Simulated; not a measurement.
# BaSnF6: input, output and frames of a trajectory

Level of theory: DFT PBEsol, scalar-relativistic, plane waves, PAW. The runs took a 420 eV cutoff, a shifted (0.5, 0.5, 0.5 steps) 2×2×2 mesh and Fermi–Dirac smearing (0.02 eV). The mesh is coarse. No spin polarisation.

16 atoms, starting at 1.00 times the perfect crystal's volume (space group R-3, the cell as given, not relaxed at this level); Langevin thermostat at 200 K (friction 0.005 fs⁻¹), fixed cell; 50 steps of 1 fs. The run is short and not equilibrated.

Self-consistency was reached.

Command:
```bash
dft run input.yaml --threads 4 --pin off --max-ram 5120MiB --backend cpu --events-out ev --progress --plain --runs-dir out
```

Input:
```yaml
crystal:
  lattice:
    - [-3.701286472, -2.136938741, 4.9374746414]
    - [3.701286472, -2.136938741, 4.9374746414]
    - [0.0, 4.273877482, 4.9374746414]
  atoms:
    - { symbol: Ba, position: [0.0, 0.0, 0.0] }
    - { symbol: Ba, position: [0.5, 0.5, 0.5] }
    - { symbol: Sn, position: [0.25, 0.25, 0.25] }
    - { symbol: Sn, position: [0.75, 0.75, 0.75] }
    - { symbol: F, position: [0.23151063, 0.33786782, 0.93237016] }
    - { symbol: F, position: [0.73151063, 0.83786782, 0.43237016] }
    - { symbol: F, position: [0.93237016, 0.23151063, 0.33786782] }
    - { symbol: F, position: [0.43237016, 0.73151063, 0.83786782] }
    - { symbol: F, position: [0.16213218, 0.56762984, 0.26848937] }
    - { symbol: F, position: [0.66213218, 0.06762984, 0.76848937] }
    - { symbol: F, position: [0.56762984, 0.26848937, 0.16213218] }
    - { symbol: F, position: [0.06762984, 0.76848937, 0.66213218] }
    - { symbol: F, position: [0.26848937, 0.16213218, 0.56762984] }
    - { symbol: F, position: [0.76848937, 0.66213218, 0.06762984] }
    - { symbol: F, position: [0.33786782, 0.93237016, 0.23151063] }
    - { symbol: F, position: [0.83786782, 0.43237016, 0.73151063] }
basis:
  ecutwfc: 420
kpoints:
  mp_grid: { grid: [2, 2, 2], shift: [0.5, 0.5, 0.5] }
hamiltonian:
  xc: pbesol
scf:
  occupations: { method: fermi_dirac, width: 0.02 }
  lower_state_search: "off"
  convergence: { dr2_threshold: 1.0e-07 }
output:
  forces: true
  stress: true
md:
  timestep: 1.0
  n_steps: 50
  ensemble: nvt_langevin
  temperature: 200.0
  initial_velocities: maxwell_boltzmann
  seed: 34238
  friction: 0.005
```

Output (its end):
```
...
md step    50: t =    50.00 fs T =    61.9 K  F+E_penalty+E_count = -33245.63037600 eV  E_kin = 0.128090 eV  P_inst = 0.6972 GPa (5 SCF iters)
SCF converged after 5 iterations
Free energy (F): -33245.630376 eV
Harris-Foulkes:  -33245.630376 eV  (|F-HF|=1.55e-8)
Internal energy: -33245.630376 eV  (E = F + TS)
E sigma→0 (E₀):  -33245.630376 eV
Fermi energy:    6.279997 eV
--- Per-component energies (eV) ---
  E_band       = -700.370155
  E_kinetic    = 3188.872060
  E_local      = -10130.355922  (includes V_loc(G=0)·N_el)
  E_nonlocal   = 947.429225
  E_hartree    = 4290.759686
  E_xc         = -2028.208472
  E_vxc        = -1673.976342  (∫ρ·V_xc dr)
  E_paw        = -20761.238033  (= ΣΔE_a)
  E_vpaw       = -1613.880463  (= ΣTr[D̂ρ^β])
  E_aug_tail   = 0.024311  (compensation charges beyond the density's cutoff)
  E_ewald      = -8754.295088
  E_core_change = 1.381857  (= ΣΔE_core)
  E_smearing   = -0.000000  (= −TS)
  E_closure    = 0.000000  (closes the sum)
  Σ components = -33245.630376   (vs F -33245.630376, Δ=0.00e0)
--- Forces (eV/Å), atoms counted from 1 ---
  atom   1  Ba     0.08641508     0.07398859    -0.19617184
  atom   2  Ba     0.10550541    -0.09275800     0.27340264
  atom   3  Sn    -0.73739359    -1.24815559     0.22298151
  atom   4  Sn    -0.79481642    -1.07311381     0.29216474
  atom   5  F     -0.08008706     0.39500763    -0.11929776
  atom   6  F     -0.07188902    -0.21232513    -0.03633484
  atom   7  F      0.44526475    -0.23219692    -0.41344292
  atom   8  F      0.43096366     0.36166446    -0.19445590
  atom   9  F      0.62218478    -0.30942853     0.48648621
  atom  10  F     -0.00038292     0.20758170    -0.07183929
  atom  11  F      0.78847907     0.49352810    -0.45312686
  atom  12  F     -0.00342494     0.01467962    -0.12637412
  atom  13  F     -0.38017074     0.65573794     0.61423095
  atom  14  F      0.22335637     0.70792962     0.37696961
  atom  15  F     -0.57265000     0.12391927    -0.56671923
  atom  16  F     -0.06155150     0.13402473    -0.08863479
  max |Σ_I F_I| component: 1.97e-4 eV/Å
--- Stress (GPa, compression-positive) ---
        0.460419      -0.800835       0.768285
       -0.800835       0.766305       0.587364
        0.768285       0.587363       0.689579
  P = ⅓ Tr σ = 0.6388 GPa (6.388 kbar)
--- MD trajectory: 50 steps, t = 0.0 → 50.0 fs ---
  final state: T = 61.9 K   F+E_penalty+E_count = -33245.63037600 eV   E_kin = 0.128090 eV
```

Frames along the run (Å, eV/Å; dE is the potential energy from the first frame):

```xyz
16
Lattice="-3.701 -2.137 4.937 3.701 -2.137 4.937 0.000 4.274 4.937" Properties=species:S:1:pos:R:3:forces:R:3 pbc="T T T" time_fs=0.00 dE_eV=0.0000 T_K=188
Ba    0.000    0.000    0.000    0.000    0.000    0.000
Ba    0.000    0.000    7.406    0.000    0.000    0.000
Sn    0.000    0.000    3.703    0.000    0.000    0.000
Sn    0.000    0.000   11.109    0.000    0.000    0.000
F     0.394    2.768    7.415   -0.032   -0.044   -0.068
F     0.394   -1.506    9.884   -0.032   -0.044   -0.068
F    -2.594   -1.043    7.415    0.054   -0.006   -0.068
F     1.107    1.094    9.884    0.054   -0.006   -0.068
F     1.501   -0.412    4.929    0.021   -0.050    0.068
F    -2.200    1.725    7.398    0.021   -0.050    0.068
F    -1.107   -1.094    4.929   -0.054    0.006    0.068
F     2.594    1.043    7.398   -0.054    0.006    0.068
F    -0.394    1.506    4.929    0.032    0.044    0.068
F    -0.394   -2.768    7.398    0.032    0.044    0.068
F     2.200   -1.725    7.415   -0.021    0.050   -0.068
F    -1.501    0.412    9.884   -0.021    0.050   -0.068
16
Lattice="-3.701 -2.137 4.937 3.701 -2.137 4.937 0.000 4.274 4.937" Properties=species:S:1:pos:R:3:forces:R:3 pbc="T T T" time_fs=4.00 dE_eV=0.0206 T_K=170
Ba    0.003   -0.003    0.002   -0.045    0.020   -0.013
Ba   -0.007   -0.001    7.402    0.056   -0.016    0.040
Sn    0.000   -0.005    3.707    0.142    0.431   -0.210
Sn    0.008    0.002   11.109   -0.154    0.121   -0.145
F     0.399    2.749    7.436   -0.073    0.090   -0.058
F     0.392   -1.508    9.868   -0.018    0.096    0.045
F    -2.601   -1.031    7.418   -0.038   -0.129   -0.019
F     1.107    1.104    9.875   -0.012   -0.088    0.023
F     1.517   -0.417    4.941   -0.230    0.025   -0.093
F    -2.201    1.724    7.399    0.052   -0.015    0.072
F    -1.109   -1.076    4.915   -0.205   -0.158    0.280
F     2.598    1.048    7.388   -0.062   -0.033    0.106
F    -0.377    1.531    4.933    0.035   -0.231   -0.089
F    -0.420   -2.759    7.402    0.137   -0.132   -0.087
F     2.179   -1.723    7.404    0.316   -0.055    0.159
F    -1.506    0.408    9.885    0.100    0.074   -0.014
16
Lattice="-3.701 -2.137 4.937 3.701 -2.137 4.937 0.000 4.274 4.937" Properties=species:S:1:pos:R:3:forces:R:3 pbc="T T T" time_fs=8.00 dE_eV=0.0818 T_K=154
Ba    0.005   -0.005    0.005   -0.085    0.044   -0.030
Ba   -0.013   -0.002    7.397    0.111   -0.030    0.077
Sn    0.000   -0.009    3.712    0.331    0.845   -0.396
Sn    0.016    0.005   11.108   -0.242    0.224   -0.239
F     0.403    2.734    7.459   -0.089    0.162   -0.094
F     0.390   -1.510    9.855    0.003    0.227    0.150
F    -2.606   -1.018    7.425   -0.110   -0.227    0.009
F     1.108    1.115    9.864   -0.082   -0.186    0.125
F     1.531   -0.423    4.954   -0.450    0.097   -0.231
F    -2.200    1.724    7.404    0.044    0.022    0.042
F    -1.108   -1.062    4.899   -0.396   -0.336    0.526
F     2.603    1.051    7.378   -0.070   -0.063    0.142
F    -0.362    1.553    4.939    0.027   -0.459   -0.205
F    -0.444   -2.751    7.408    0.234   -0.285   -0.228
F     2.159   -1.722    7.396    0.587   -0.133    0.335
F    -1.509    0.406    9.887    0.187    0.099    0.018
16
Lattice="-3.701 -2.137 4.937 3.701 -2.137 4.937 0.000 4.274 4.937" Properties=species:S:1:pos:R:3:forces:R:3 pbc="T T T" time_fs=12.00 dE_eV=0.1576 T_K=119
Ba    0.008   -0.007    0.008   -0.118    0.067   -0.050
Ba   -0.020   -0.003    7.393    0.162   -0.042    0.112
Sn    0.000   -0.012    3.716    0.538    1.143   -0.571
Sn    0.024    0.007   11.106   -0.270    0.263   -0.251
F     0.405    2.721    7.479   -0.100    0.227   -0.120
F     0.387   -1.510    9.843    0.037    0.307    0.218
F    -2.611   -1.007    7.432   -0.159   -0.306    0.021
F     1.109    1.126    9.856   -0.129   -0.263    0.208
F     1.544   -0.427    4.963   -0.631    0.155   -0.333
F    -2.197    1.721    7.411    0.015    0.067   -0.011
F    -1.108   -1.050    4.887   -0.566   -0.494    0.749
F     2.611    1.051    7.369   -0.085   -0.086    0.166
F    -0.350    1.570    4.941    0.014   -0.622   -0.271
F    -0.468   -2.750    7.414    0.321   -0.365   -0.324
F     2.143   -1.724    7.391    0.764   -0.184    0.443
F    -1.507    0.403    9.891    0.207    0.133    0.011
16
Lattice="-3.701 -2.137 4.937 3.701 -2.137 4.937 0.000 4.274 4.937" Properties=species:S:1:pos:R:3:forces:R:3 pbc="T T T" time_fs=15.00 dE_eV=0.2081 T_K=94
Ba    0.011   -0.010    0.010   -0.140    0.084   -0.066
Ba   -0.025   -0.003    7.390    0.196   -0.051    0.133
Sn    0.000   -0.013    3.718    0.695    1.278   -0.663
Sn    0.029    0.010   11.105   -0.284    0.267   -0.202
F     0.405    2.712    7.492   -0.106    0.272   -0.136
F     0.388   -1.508    9.839    0.056    0.323    0.233
F    -2.615   -0.997    7.438   -0.186   -0.365    0.027
F     1.112    1.132    9.852   -0.153   -0.303    0.255
F     1.552   -0.431    4.969   -0.733    0.191   -0.392
F    -2.194    1.719    7.413   -0.009    0.104   -0.036
F    -1.110   -1.041    4.883   -0.662   -0.588    0.874
F     2.617    1.050    7.365   -0.081   -0.087    0.167
F    -0.342    1.578    4.943    0.001   -0.684   -0.285
F    -0.486   -2.752    7.416    0.387   -0.396   -0.370
F     2.135   -1.726    7.392    0.832   -0.208    0.479
F    -1.503    0.400    9.893    0.186    0.163   -0.017
16
Lattice="-3.701 -2.137 4.937 3.701 -2.137 4.937 0.000 4.274 4.937" Properties=species:S:1:pos:R:3:forces:R:3 pbc="T T T" time_fs=19.00 dE_eV=0.2412 T_K=75
Ba    0.014   -0.012    0.014   -0.157    0.096   -0.091
Ba   -0.031   -0.003    7.386    0.228   -0.059    0.154
Sn    0.000   -0.013    3.721    0.741    1.247   -0.658
Sn    0.036    0.014   11.103   -0.299    0.207   -0.055
F     0.407    2.703    7.504   -0.123    0.337   -0.134
F     0.390   -1.502    9.836    0.074    0.304    0.223
F    -2.622   -0.984    7.447   -0.178   -0.415    0.009
F     1.116    1.138    9.847   -0.160   -0.323    0.299
F     1.555   -0.435    4.974   -0.796    0.209   -0.428
F    -2.189    1.713    7.416   -0.064    0.161   -0.082
F    -1.119   -1.034    4.882   -0.643   -0.593    0.889
F     2.621    1.049    7.362   -0.041   -0.066    0.136
F    -0.332    1.581    4.945   -0.024   -0.688   -0.268
F    -0.509   -2.757    7.420    0.465   -0.392   -0.404
F     2.130   -1.728    7.396    0.851   -0.227    0.480
F    -1.495    0.397    9.897    0.125    0.201   -0.069
16
Lattice="-3.701 -2.137 4.937 3.701 -2.137 4.937 0.000 4.274 4.937" Properties=species:S:1:pos:R:3:forces:R:3 pbc="T T T" time_fs=23.00 dE_eV=0.2296 T_K=84
Ba    0.017   -0.014    0.017   -0.154    0.102   -0.116
Ba   -0.034   -0.001    7.382    0.239   -0.070    0.166
Sn    0.002   -0.011    3.722    0.584    0.999   -0.487
Sn    0.041    0.019   11.101   -0.385    0.073    0.101
F     0.408    2.697    7.516   -0.127    0.366   -0.146
F     0.393   -1.496    9.835    0.069    0.270    0.199
F    -2.635   -0.970    7.458   -0.095   -0.414   -0.063
F     1.118    1.139    9.847   -0.122   -0.286    0.291
F     1.551   -0.436    4.975   -0.760    0.191   -0.398
F    -2.185    1.708    7.418   -0.099    0.202   -0.116
F    -1.135   -1.032    4.887   -0.478   -0.479    0.766
F     2.623    1.044    7.361    0.009   -0.015    0.077
F    -0.325    1.575    4.945   -0.058   -0.602   -0.193
F    -0.525   -2.767    7.423    0.508   -0.337   -0.399
F     2.134   -1.735    7.406    0.773   -0.212    0.407
F    -1.490    0.397    9.897    0.096    0.211   -0.087
16
Lattice="-3.701 -2.137 4.937 3.701 -2.137 4.937 0.000 4.274 4.937" Properties=species:S:1:pos:R:3:forces:R:3 pbc="T T T" time_fs=27.00 dE_eV=0.1998 T_K=104
Ba    0.018   -0.017    0.020   -0.136    0.110   -0.138
Ba   -0.037    0.002    7.379    0.241   -0.078    0.172
Sn    0.004   -0.006    3.722    0.309    0.605   -0.192
Sn    0.046    0.023   11.099   -0.444   -0.072    0.263
F     0.408    2.693    7.529   -0.118    0.348   -0.180
F     0.399   -1.485    9.836    0.058    0.189    0.148
F    -2.650   -0.961    7.469    0.047   -0.351   -0.184
F     1.121    1.138    9.849   -0.057   -0.214    0.258
F     1.541   -0.435    4.975   -0.645    0.147   -0.326
F    -2.181    1.703    7.420   -0.140    0.241   -0.147
F    -1.153   -1.031    4.900   -0.241   -0.303    0.560
F     2.625    1.038    7.358    0.043    0.026    0.031
F    -0.316    1.565    4.943   -0.105   -0.441   -0.078
F    -0.536   -2.779    7.425    0.529   -0.252   -0.362
F     2.143   -1.743    7.419    0.616   -0.177    0.284
F    -1.483    0.398    9.895    0.043    0.223   -0.110
16
Lattice="-3.701 -2.137 4.937 3.701 -2.137 4.937 0.000 4.274 4.937" Properties=species:S:1:pos:R:3:forces:R:3 pbc="T T T" time_fs=31.00 dE_eV=0.1774 T_K=123
Ba    0.018   -0.019    0.023   -0.108    0.109   -0.162
Ba   -0.040    0.005    7.375    0.230   -0.082    0.180
Sn    0.006   -0.001    3.724   -0.045    0.136    0.068
Sn    0.050    0.027   11.097   -0.485   -0.223    0.475
F     0.409    2.691    7.543   -0.105    0.308   -0.220
F     0.403   -1.470    9.836    0.063    0.047    0.056
F    -2.667   -0.953    7.480    0.222   -0.255   -0.335
F     1.122    1.137    9.855    0.040   -0.119    0.191
F     1.524   -0.431    4.972   -0.444    0.073   -0.194
F    -2.177    1.699    7.424   -0.180    0.267   -0.191
F    -1.172   -1.033    4.920    0.015   -0.098    0.324
F     2.630    1.030    7.358    0.062    0.068   -0.018
F    -0.307    1.553    4.939   -0.175   -0.215    0.088
F    -0.541   -2.794    7.424    0.510   -0.117   -0.275
F     2.153   -1.752    7.433    0.428   -0.134    0.148
F    -1.476    0.399    9.892   -0.029    0.234   -0.134
16
Lattice="-3.701 -2.137 4.937 3.701 -2.137 4.937 0.000 4.274 4.937" Properties=species:S:1:pos:R:3:forces:R:3 pbc="T T T" time_fs=35.00 dE_eV=0.1818 T_K=128
Ba    0.017   -0.019    0.026   -0.067    0.100   -0.182
Ba   -0.041    0.008    7.370    0.208   -0.079    0.195
Sn    0.009    0.005    3.725   -0.395   -0.425    0.276
Sn    0.054    0.031   11.096   -0.581   -0.425    0.584
F     0.410    2.688    7.555   -0.101    0.304   -0.232
F     0.408   -1.455    9.834    0.053   -0.077   -0.013
F    -2.683   -0.947    7.489    0.412   -0.133   -0.498
F     1.122    1.136    9.864    0.160   -0.003    0.099
F     1.504   -0.427    4.969   -0.181   -0.013   -0.026
F    -2.174    1.697    7.425   -0.182    0.269   -0.203
F    -1.189   -1.041    4.943    0.260    0.112    0.084
F     2.633    1.023    7.361    0.086    0.100   -0.080
F    -0.299    1.538    4.935   -0.253    0.060    0.286
F    -0.541   -2.812    7.421    0.459    0.071   -0.137
F     2.167   -1.763    7.448    0.189   -0.079   -0.021
F    -1.470    0.402    9.888   -0.067    0.218   -0.132
16
Lattice="-3.701 -2.137 4.937 3.701 -2.137 4.937 0.000 4.274 4.937" Properties=species:S:1:pos:R:3:forces:R:3 pbc="T T T" time_fs=38.00 dE_eV=0.2099 T_K=122
Ba    0.015   -0.019    0.028   -0.030    0.090   -0.195
Ba   -0.041    0.010    7.367    0.184   -0.078    0.209
Sn    0.010    0.009    3.727   -0.621   -0.788    0.354
Sn    0.057    0.033   11.095   -0.607   -0.587    0.593
F     0.411    2.686    7.562   -0.099    0.306   -0.234
F     0.412   -1.446    9.829    0.037   -0.134   -0.036
F    -2.693   -0.942    7.495    0.517   -0.069   -0.588
F     1.123    1.136    9.870    0.237    0.073    0.041
F     1.488   -0.422    4.965    0.050   -0.093    0.132
F    -2.170    1.696    7.425   -0.197    0.275   -0.219
F    -1.203   -1.047    4.963    0.423    0.245   -0.073
F     2.636    1.021    7.363    0.084    0.093   -0.108
F    -0.297    1.526    4.935   -0.307    0.270    0.429
F    -0.541   -2.826    7.418    0.415    0.230   -0.020
F     2.177   -1.772    7.461   -0.001   -0.034   -0.162
F    -1.466    0.405    9.885   -0.086    0.201   -0.123
16
Lattice="-3.701 -2.137 4.937 3.701 -2.137 4.937 0.000 4.274 4.937" Properties=species:S:1:pos:R:3:forces:R:3 pbc="T T T" time_fs=42.00 dE_eV=0.2634 T_K=93
Ba    0.014   -0.018    0.030    0.015    0.077   -0.203
Ba   -0.041    0.013    7.364    0.152   -0.077    0.232
Sn    0.012    0.013    3.731   -0.766   -1.133    0.342
Sn    0.062    0.036   11.095   -0.687   -0.798    0.547
F     0.411    2.683    7.569   -0.097    0.334   -0.211
F     0.418   -1.434    9.824    0.017   -0.205   -0.070
F    -2.700   -0.934    7.498    0.571   -0.067   -0.611
F     1.125    1.134    9.879    0.344    0.191   -0.053
F     1.470   -0.418    4.963    0.316   -0.192    0.307
F    -2.169    1.695    7.425   -0.158    0.273   -0.201
F    -1.219   -1.054    4.988    0.590    0.372   -0.240
F     2.645    1.018    7.366    0.056    0.076   -0.126
F    -0.293    1.512    4.938   -0.368    0.509    0.579
F    -0.539   -2.842    7.413    0.347    0.438    0.146
F     2.190   -1.782    7.475   -0.244    0.023   -0.333
F    -1.462    0.408    9.882   -0.089    0.180   -0.106
16
Lattice="-3.701 -2.137 4.937 3.701 -2.137 4.937 0.000 4.274 4.937" Properties=species:S:1:pos:R:3:forces:R:3 pbc="T T T" time_fs=46.00 dE_eV=0.3112 T_K=67
Ba    0.014   -0.017    0.031    0.055    0.073   -0.203
Ba   -0.043    0.017    7.361    0.127   -0.082    0.252
Sn    0.012    0.016    3.735   -0.776   -1.285    0.295
Sn    0.066    0.039   11.095   -0.776   -0.996    0.489
F     0.411    2.681    7.573   -0.088    0.352   -0.176
F     0.426   -1.423    9.815   -0.014   -0.242   -0.079
F    -2.702   -0.929    7.495    0.548   -0.123   -0.549
F     1.133    1.131    9.890    0.436    0.318   -0.164
F     1.457   -0.414    4.964    0.508   -0.265    0.426
F    -2.170    1.696    7.422   -0.090    0.251   -0.149
F    -1.231   -1.058    5.011    0.704    0.452   -0.361
F     2.651    1.017    7.365    0.031    0.057   -0.132
F    -0.291    1.503    4.944   -0.397    0.646    0.649
F    -0.532   -2.852    7.409    0.278    0.601    0.285
F     2.202   -1.792    7.487   -0.458    0.078   -0.480
F    -1.459    0.412    9.880   -0.088    0.164   -0.102
16
Lattice="-3.701 -2.137 4.937 3.701 -2.137 4.937 0.000 4.274 4.937" Properties=species:S:1:pos:R:3:forces:R:3 pbc="T T T" time_fs=50.00 dE_eV=0.3318 T_K=62
Ba    0.012   -0.017    0.032    0.086    0.074   -0.196
Ba   -0.044    0.020    7.359    0.106   -0.093    0.273
Sn    0.013    0.015    3.739   -0.737   -1.248    0.223
Sn    0.069    0.040   11.095   -0.795   -1.073    0.292
F     0.409    2.678    7.572   -0.080    0.395   -0.119
F     0.438   -1.415    9.804   -0.072   -0.212   -0.036
F    -2.698   -0.927    7.488    0.445   -0.232   -0.413
F     1.145    1.130    9.899    0.431    0.362   -0.194
F     1.449   -0.409    4.968    0.622   -0.309    0.486
F    -2.172    1.701    7.417    0.000    0.208   -0.072
F    -1.239   -1.059    5.031    0.788    0.494   -0.453
F     2.656    1.018    7.363   -0.003    0.015   -0.126
F    -0.294    1.500    4.952   -0.380    0.656    0.614
F    -0.525   -2.858    7.406    0.223    0.708    0.377
F     2.209   -1.802    7.495   -0.573    0.124   -0.567
F    -1.456    0.420    9.877   -0.062    0.134   -0.089
```

Wall-clock times with 16 atoms in the input: PBEsol single point, 3.2 s; PBEsol dynamics run, 90 s. They ran on 4 threads (processor not recorded). The times give a sense of scale, and aren't a controlled comparison. The program was a development build.
